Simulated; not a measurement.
# Ni (Im-3m): notebook

One crystal, Ni, is run at these levels: PBEsol; tasks: band structure.

Everything below comes from runs of the program. Logs are shortened: lines on timing, memory, paths and dates and some standing lists are left out, and cuts for length are marked.

### 1 The crystal as given

The structure is cubic, space group Im-3m (No. 229). Conventional cell: a = 2.767 Å, b = 2.767 Å, c = 2.767 Å, α = 90.00°, β = 90.00°, γ = 90.00°. Ni (site symmetry m-3m) is surrounded by 8 Ni at 2.40 Å.

This isn't the form of Ni at room conditions, which is fcc.

### 2 Band structure, PBEsol, collinear spin, ferromagnetic start

The input, input.yaml:

```yaml
crystal:
  lattice:
    - [-1.38371547, 1.38371547, 1.38371547]
    - [1.38371547, -1.38371547, 1.38371547]
    - [1.38371547, 1.38371547, -1.38371547]
  atoms:
    - { symbol: Ni, position: [0.0, 0.0, 0.0], spin: 1.0 }
hamiltonian:
  xc: pbesol
  pseudopotentials: { kind: paw }
magnetization:
  spin_polarized: true
kpoints:
  mp_grid: { grid: [13, 13, 13] }
  band_path:
    path:
      - [[0.0, 0.0, 0.0], [0.5, -0.5, 0.5], [0.0, 0.0, 0.5], [0.0, 0.0, 0.0], [0.25, 0.25, 0.25], [0.5, -0.5, 0.5]]
      - [[0.25, 0.25, 0.25], [0.0, 0.0, 0.5]]
    npoints: 14
scf:
  occupations: { method: fermi_dirac, width: 0.05 }
  n_extra_bands: 6
output:
  forces: true
  stress: true
  eigenvalues: true
  fatbands: true
```

Potentials or basis: built-in PAW.

On the command line:

```sh
> dft run input.yaml --threads 2 --pin off --max-ram 5632MiB --backend cpu --events-out ev --progress --plain --runs-dir out
```

What it wrote:

```text
Warning: RAYON_NUM_THREADS=2 ignored (pool sized by the plan → 2); use --threads N
scf.n_extra_bands = 6 over 9 filled bands (N_el = 18.0): the run solves 15 bands
Engine: dft, aarch64-unknown-linux-gnu
Pseudopotentials: kind: paw
Pseudopotential: Ni, paw, valence charge 18, recommended cutoff 420 eV (normal), Ni.paw
Functional definition: PBEsol
  exchange = pbesol_x
  correlation = pbesol_c
Crystal: 1 atoms, lattice volume = 10.597 Å³
Basis set: ecut = 420 eV, 201 PW (Γ), exchange–correlation on 36×36×36 points (8 copies of the dense FFT grid, shifted against one another)
Bands: 15, of which v1, the nominal top of the filled ones, is band 9 counted from 1 (8 counted from 0)
Symmetry: 48 space group operations
Space group: Im-3m (ITA 229), of the structure as read, at distance tolerance 2.2e-5 Å
Magnetic group: BNS 229.140 (UNI 1642), of the structure as read, at distance tolerance 2.2e-5 Å
k-points: 84 of 2197
Non-local potential: Ni, projectors of the file, l = 0: 3, l = 1: 2, l = 2: 3, l = 3: 1
PAW form: soft (Blöchl's): semilocal exchange-correlation on the pseudo side does not see the compensation charge
PAW frozen core: Ni, regenerated for the run's functional, and the local potential with it (the file was generated under x = pbe(κ = 0.804, μ = 0.2195149727645171), c = pbe(β = 0.06672455060314922))
PAW one-centre angular grid: Ni, 590 points (default); XC on 64 Gauss nodes
Initial density: superposition of atomic densities (chi_scale 0.1, normalization cell)
Starting moments: Σ|m| = 1 μB on 1 of 1 site
Initial wavefunctions: pseudopotential atomic-orbital guess
Functional: x = pbesol(κ = 0.804, μ = 0.12345679012345678), c = pbesol(β = 0.046)
SCF iter   1: F=—  HF=-5804.157175 eV  |F-HF|=—  |Δ(HF+E_count)|=         —  Δρ=7.74e-2 (↑7.74e-2 ↓4.79e-2)  dr2=9.60e-1  dr2_m=3.61e-2  M=0.751 μB ∫|m|=0.784 μB  β_m=0.30  ethr=3.10e-3  ⟨swp⟩=5.7  Hψ=12963  notcnv=0
Mixer restart at iter 1: flushing history
preconditioner: auto → none  [metal: Δε(μ)=0.008 eV  Ē_g=18.801 eV  σ=0.050 eV  W_gap=0.04  n_scr=0 (ndim 8)  ℏωp=36.1 eV  f_vac=0.000  D(μ)=2.73/eV (n_scr^D=54)]
SCF iter   2: F=—  HF=-5803.937944 eV  |F-HF|=—  |Δ(HF+E_count)|=   2.19e-1  Δρ=6.67e-2 (↑2.50e-2 ↓6.67e-2)  dr2=3.79e-1  dr2_m=6.38e-2  M=0.661 μB ∫|m|=0.703 μB  β_m=0.25  ethr=3.10e-3  ⟨swp⟩=2.8  Hψ=5483  notcnv=0  defer=208
SCF iter   3: F=—  HF=-5804.121530 eV  |F-HF|=—  |Δ(HF+E_count)|=   1.84e-1  Δρ=3.43e-2 (↑1.37e-2 ↓3.43e-2)  dr2=2.86e-2  dr2_m=4.83e-2  M=0.661 μB ∫|m|=0.704 μB  β_m=0.24  ethr=2.11e-3  ⟨swp⟩=2.5  Hψ=4091  notcnv=0  defer=207
SCF iter   4: F=—  HF=-5804.535100 eV  |F-HF|=—  |Δ(HF+E_count)|=   4.14e-1  Δρ=1.77e-2 (↑8.15e-3 ↓1.77e-2)  dr2=6.08e-3  dr2_m=1.41e-2  M=0.648 μB ∫|m|=0.696 μB  β_m=0.51  ethr=1.59e-4  ⟨swp⟩=2.8  Hψ=4750  notcnv=0  defer=209
SCF iter   5: F=—  HF=-5804.845291 eV  |F-HF|=—  |Δ(HF+E_count)|=   3.10e-1  Δρ=9.10e-3 (↑3.32e-3 ↓9.10e-3)  dr2=8.57e-3  dr2_m=1.09e-3  M=0.612 μB ∫|m|=0.667 μB  β_m=0.60  ethr=3.38e-5  ⟨swp⟩=2.4  Hψ=5761  notcnv=0  defer=213
SCF iter   6: F=—  HF=-5804.871536 eV  |F-HF|=—  |Δ(HF+E_count)|=   2.62e-2  Δρ=3.94e-3 (↑8.85e-4 ↓3.94e-3)  dr2=7.09e-4  dr2_m=5.24e-4  M=0.594 μB ∫|m|=0.650 μB  β_m=0.71  ethr=3.38e-5  ⟨swp⟩=2.3  Hψ=4395  notcnv=0  defer=215
SCF iter   7: F=—  HF=-5804.871896 eV  |F-HF|=—  |Δ(HF+E_count)|=   3.59e-4  Δρ=2.00e-3 (↑1.11e-3 ↓2.00e-3)  dr2=5.97e-5  dr2_m=2.31e-4  M=0.592 μB ∫|m|=0.648 μB  β_m=0.85  ethr=3.94e-6  ⟨swp⟩=1.8  Hψ=3149  notcnv=0  defer=215
SCF iter   8: F=—  HF=-5804.871893 eV  |F-HF|=—  |Δ(HF+E_count)|=   3.18e-6  Δρ=2.94e-4 (↑3.93e-5 ↓2.94e-4)  dr2=5.46e-6  dr2_m=2.13e-6  M=0.591 μB ∫|m|=0.646 μB  β_m=0.89  ethr=3.32e-7  ⟨swp⟩=1.7  Hψ=2920  notcnv=0  defer=215
SCF iter   9: F=—  HF=-5804.871896 eV  |F-HF|=—  |Δ(HF+E_count)|=   3.21e-6  Δρ=1.96e-5 (↑1.96e-5 ↓1.34e-5)  dr2=3.87e-9  dr2_m=2.53e-8  M=0.590 μB ∫|m|=0.645 μB  β_m=0.94  ethr=3.03e-8  ⟨swp⟩=2.2  Hψ=3258  notcnv=0  defer=215
SCF iter  10: F=-5804.871896 eV  HF=-5804.871896 eV  |F-HF|=8.90e-9  |Δ(HF+E_count)|=   4.68e-9  Δρ=8.39e-6 (↑4.93e-6 ↓8.39e-6)  dr2=1.11e-8  dr2_m=3.34e-10  M=0.590 μB ∫|m|=0.645 μB  ethr=2.15e-11  ⟨swp⟩=5.3  Hψ=10327  notcnv=0
SCF 1 converged in 10 iterations: F = -5804.871896 eV  dr2 = 1.11e-8
NSCF: frozen V_eff on 86 k-points
SCF converged after 10 iterations
Magnetization: 0.5904 μB (9.2952 up, 8.7048 down)
Absolute magnetization: 0.6460 μB (∫|ρ↑−ρ↓|, with the PAW one-centre terms)
Spin contamination: 0.0048 ħ² per cell (⟨S²⟩ above its minimum at these occupations)
Per-site moments (μB) at R_I (Å): [(0.616265474717898, 0.9886245176193575)]
Free energy (F): -5804.871896 eV
Harris-Foulkes:  -5804.871896 eV  (|F-HF|=8.90e-9)
Internal energy: -5804.856738 eV  (E = F + TS)
E sigma→0 (E₀):  -5804.864317 eV
Entropy (-TS):   -0.015158 eV (-15.158 meV/atom)
Fermi energy:    18.449310 eV
--- Per-component energies (eV) ---
  E_band       = -275.181051
  E_kinetic    = 283.003493
  E_local      = -3393.368095  (includes V_loc(G=0)·N_el)
  E_nonlocal   = 636.854547
  E_hartree    = 1415.601107
  E_xc         = -84.598162
  E_vxc        = -109.488871  (∫ρ·V_xc dr)
  E_paw        = -1594.939017  (= ΣΔE_a)
  E_vpaw       = -523.376931  (= ΣTr[D̂ρ^β])
  E_aug_tail   = 0.000638  (compensation charges beyond the density's cutoff)
  E_ewald      = -3067.608538
  E_core_change = 0.197289  (= ΣΔE_core)
  E_smearing   = -0.015158  (= −TS)
  E_closure    = 0.000000  (closes the sum)
  Σ components = -5804.871896   (vs F -5804.871896, Δ=0.00e0)
--- Forces (eV/Å), atoms counted from 1 ---
  atom   1  Ni     0.00000000    -0.00000000     0.00000000
  max |Σ_I F_I| component: 5.14e-32 eV/Å
--- Stress (GPa, compression-positive) ---
       -2.433836      -0.000000      -0.000000
        0.000000      -2.433836       0.000000
        0.000000       0.000000      -2.433836
  P = ⅓ Tr σ = -2.4338 GPa (-24.338 kbar)
--- Band table (eV; the first three rows and the last of 168) ---
  k-point 0 ↑: bands = ["-84.6999", "-45.0871", "-45.0871", "-45.0871", "9.2413", "16.0654", "16.0654", "16.0654", "17.5342", "17.5342", "44.9088", "44.9088", "44.9088", "49.7943", "49.7943"]
  k-point 1 ↑: bands = ["-84.6975", "-45.1017", "-45.0921", "-45.0871", "9.4908", "16.0070", "16.0606", "16.1817", "17.4759", "17.5389", "43.0212", "44.4279", "44.5799", "48.4572", "48.7108"]
  k-point 2 ↑: bands = ["-84.6908", "-45.1417", "-45.1060", "-45.0868", "10.2163", "15.8474", "16.0265", "16.5136", "17.3592", "17.5548", "39.3157", "42.8947", "43.9120", "45.7067", "47.3525"]
  k-point 83 ↓: bands = ["-83.8686", "-44.5358", "-44.5335", "-44.5335", "14.4735", "14.4861", "18.8663", "18.8663", "18.9326", "27.4088", "28.5559", "28.5559", "34.4594", "35.0826", "39.0990"]
```

fatbands.tsv:

```text
# ik	k_distance	band	e_minus_ef_up	e_minus_ef_dn	ni0_l0_3S_up	ni0_l0_3S_dn	ni0_l0_4S_up	ni0_l0_4S_dn	ni0_l1_3P_up	ni0_l1_3P_dn	ni0_l2_3D_up	ni0_l2_3D_dn
# fermi_ev = 18.449310
# lock_threshold_ev = 1e-12
# [0, 0, 0] at k_distance = 0.000000
# [0.5, -0.5, 0.5] at k_distance = 2.270404
# [0, 0, 0.5] at k_distance = 3.875821
# [0, 0, 0] at k_distance = 5.481239
# [0.25, 0.25, 0.25] at k_distance = 7.447467
# [0.5, -0.5, 0.5] at k_distance = 9.413694
# [0.25, 0.25, 0.25] at k_distance = 9.413694
# [0, 0, 0.5] at k_distance = 10.548896
# jumps = 71
# n_points = 86
0	0.000000	0	-103.149183	-102.392850	0.978546	0.978245	0.021451	0.021751	0.000000	0.000000	0.000000	0.000000
0	0.000000	1	-63.536438	-62.796098	0.000000	0.000000	0.000000	0.000000	0.999979	0.999961	0.000000	0.000000
0	0.000000	2	-63.536438	-62.796098	0.000000	0.000000	0.000000	0.000000	0.999979	0.999961	0.000000	0.000000
0	0.000000	3	-63.536438	-62.796098	0.000000	0.000000	0.000000	0.000000	0.999979	0.999961	0.000000	0.000000
0	0.000000	4	-9.208003	-9.197043	0.021453	0.021755	0.978397	0.978168	0.000000	0.000000	0.000000	0.000000
0	0.000000	5	-2.383905	-1.703018	0.000000	0.000000	0.000000	0.000000	0.000000	0.000000	0.999144	0.998491
[... 1283 lines left out ...]
85	10.548896	13	23.836509	24.021865	0.000000	0.000000	0.000000	0.000000	0.000000	0.000000	0.002334	0.003862
85	10.548896	14	27.580761	27.705132	0.000006	0.000003	0.009080	0.009454	0.000000	0.000000	0.000803	0.001105
```

Run time: 2.7 s. Hardware: 2 threads of Arm Neoverse V1, shared host; peak memory 0.28 GiB.

What came out:

```
Free energy            : -5804.8719 eV
Pressure               : -2.4 GPa
Band gap on the k mesh : none (metal or under the smearing width)
Net moment             : 0.59 μB per cell
Absolute moment        : 0.65 μB per cell
Site moments           : Ni +0.62 μB
```

Levels at the corners of the path, in eV from the Fermi level:
Spin up:
| point | band 7 | band 8 | band 9 | band 10 | band 11 | band 12 |
| --- | --- | --- | --- | --- | --- | --- |
| Γ | -2.38 | -2.38 | -0.92 | -0.92 | 26.46 | 26.46 |
| H | -0.26 | -0.26 | -0.26 | 9.82 | 9.82 | 9.82 |
| N | -0.99 | -0.75 | -0.02 | 0.12 | 6.61 | 19.20 |
| Γ | -2.38 | -2.38 | -0.92 | -0.92 | 26.46 | 26.46 |
| P | -3.30 | -0.72 | -0.72 | 8.28 | 8.28 | 8.28 |
| H | -0.26 | -0.26 | -0.26 | 9.82 | 9.82 | 9.82 |
| P | -3.30 | -0.72 | -0.72 | 8.28 | 8.28 | 8.28 |
| N | -0.99 | -0.75 | -0.02 | 0.12 | 6.61 | 19.20 |
Spin down:
| point | band 5 | band 6 | band 7 | band 8 | band 9 | band 10 | band 11 | band 12 | band 13 | band 14 |
| --- | --- | --- | --- | --- | --- | --- | --- | --- | --- | --- |
| Γ | -9.20 | -1.70 | -1.70 | -1.70 | -0.36 | -0.36 | 26.40 | 26.40 | 26.40 | 31.33 |
| H | -4.02 | -4.02 | 0.52 | 0.52 | 0.52 | 9.87 | 9.87 | 9.87 | 15.97 | 15.97 |
| N | -4.45 | -2.73 | -0.38 | -0.18 | 0.11 | 0.76 | 6.99 | 19.17 | 20.43 | 24.02 |
| Γ | -9.20 | -1.70 | -1.70 | -1.70 | -0.36 | -0.36 | 26.40 | 26.40 | 26.40 | 31.33 |
| P | -2.78 | -2.78 | -2.78 | -0.15 | -0.15 | 8.54 | 8.54 | 8.54 | 10.32 | 40.83 |
| H | -4.02 | -4.02 | 0.52 | 0.52 | 0.52 | 9.87 | 9.87 | 9.87 | 15.97 | 15.97 |
| P | -2.78 | -2.78 | -2.78 | -0.15 | -0.15 | 8.54 | 8.54 | 8.54 | 10.32 | 40.83 |
| N | -4.45 | -2.73 | -0.38 | -0.18 | 0.11 | 0.76 | 6.99 | 19.17 | 20.43 | 24.02 |

Caveat: the PAW data sets come from PBE, with cores solved anew for the run's functional, which leaves a small shift of forces and pressure.

(Continued in part 2 of 2.)
